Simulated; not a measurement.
The system is Te3As2 (Kalgoorlieite).

```
Te As
1.0
     7.17865   -2.00995    0.00000
     7.17865    2.00995    0.00000
    -0.88117    0.00000    9.85970
Te As
6 4
Direct
  0.62560 0.62560 0.96450
  0.37440 0.37440 0.03550
  0.22230 0.22230 0.66100
  0.77770 0.77770 0.33900
  0.97110 0.97110 0.71320
  0.02890 0.02890 0.28680
  0.38670 0.38670 0.55940
  0.61330 0.61330 0.44060
  0.79740 0.79740 0.85920
  0.20260 0.20260 0.14080
```

Base run:

```yaml
Program: an electronic-structure code
Functional: PBEsol
Potentials_or_basis: built-in PAW
Cutoff: "420 eV (not typed: the program's choice for these potentials)"
k_mesh: 7 × 7 × 3
Occupations: fermi-dirac, width 0.05 eV
Spin: no spin polarisation
```

Its results: band gap on the k mesh 0.43 eV, indirect (least direct gap 0.44 eV); pressure -0.8 GPa; largest force 0.158 eV/Å.

Task: The run is repeated on the same cell with these changes: functional from PBEsol to r2SCAN; cutoff from 420 eV (not typed: the program's choice for these potentials) to 500 eV (not typed: the program's choice for these potentials). What comes out?

Result: Band gap on the k mesh 0.55 eV, indirect (least direct gap 0.61 eV); pressure 1.3 GPa; largest force 0.135 eV/Å.

r2SCAN gives the wider gap, since meta-GGAs in the generalised Kohn-Sham scheme recover part of the derivative discontinuity.

Caveats: spin-orbit coupling is left out, which moves the levels of the heavy elements; the PAW data sets come from PBE, with cores solved anew for the run's functional, which leaves a small shift of forces and pressure.

Wall-clock times with 10 atoms in the input: PBEsol band structure, 65 s; r2SCAN band structure, 74 s. They ran on 4 threads of Arm Neoverse V2. Launch command: `dft run input.yaml --threads 4 --pin off --max-ram 11264MiB --backend cpu --events-out ev --progress --plain --runs-dir out`. Each time covers all that its run computed. The hosts were shared with other jobs. The program was a development build.
